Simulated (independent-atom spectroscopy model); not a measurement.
Simulated survey. Each area is atoms × Dirac-Hartree-Slater cross section × dipole angular factor (unpolarised light) × TPP-2M mean free path, with flat transmission and tabulated elemental binding energies, so there are no chemical shifts. The TPP-2M gap parameter is set to 0, which shortens the paths if the solid is an insulator. At this photon energy non-dipole terms are ignored and TPP-2M is extrapolated. Listed are full shells bound by more than 14 eV, with kinetic energy above 150 eV and area above 1 % of the strongest (a doublet is listed only if both partners pass the cuts on binding and kinetic energy, and then whole if its stronger partner passes 1 %); Auger lines and the 2s levels of N, O and F are left out, and shallow levels are bands in real solids. Conditions: photon energy 2984.3 eV, 90° between source and analyser; density 5.027 g/cm³.

**Question.** Every element of the compound shows at least one peak. Which elements are present, and in what ratio?

```csv
binding energy (eV),relative intensity
16.9,3.8
17.7,2.7
34.8,1.5
40.4,12.8
41.9,9.1
73.5,13.7
103.3,35.8
122.9,5.2
169.4,12.5
294.6,5.7
297.3,2.9
378.6,11.5
443.9,29.1
451.4,20.6
573.0,80.0
583.4,56.6
665.3,43.6
703.2,22.6
820.8,100.0
827.2,19.7
870.8,51.0
1006.0,41.8
```

In this model the signal per atom, relative to the largest, is 0.872 for the peak at 665.3, 0.230 for the peak at 378.6, 1.00 for the peak at 820.8.

**Answer.** KInTe₂. Assignments: 16.9 In 4d5/2, 17.7 In 4d3/2, 34.8 K 3s, 40.4 Te 4d5/2, 41.9 Te 4d3/2, 73.5 In 4p, 103.3 Te 4p, 122.9 In 4s, 169.4 Te 4s, 294.6 K 2p3/2, 297.3 K 2p1/2, 378.6 K 2s, 443.9 In 3d5/2, 451.4 In 3d3/2, 573.0 Te 3d5/2, 583.4 Te 3d3/2, 665.3 In 3p3/2, 703.2 In 3p1/2, 820.8 Te 3p3/2, 827.2 In 3s, 870.8 Te 3p1/2, 1006.0 Te 3s. Intensity over signal per atom gives In 43.6/0.872 ≈ 50, K 11.5/0.230 ≈ 50, Te 100.0/1.00 ≈ 100, in the ratio 1 : 1 : 2.
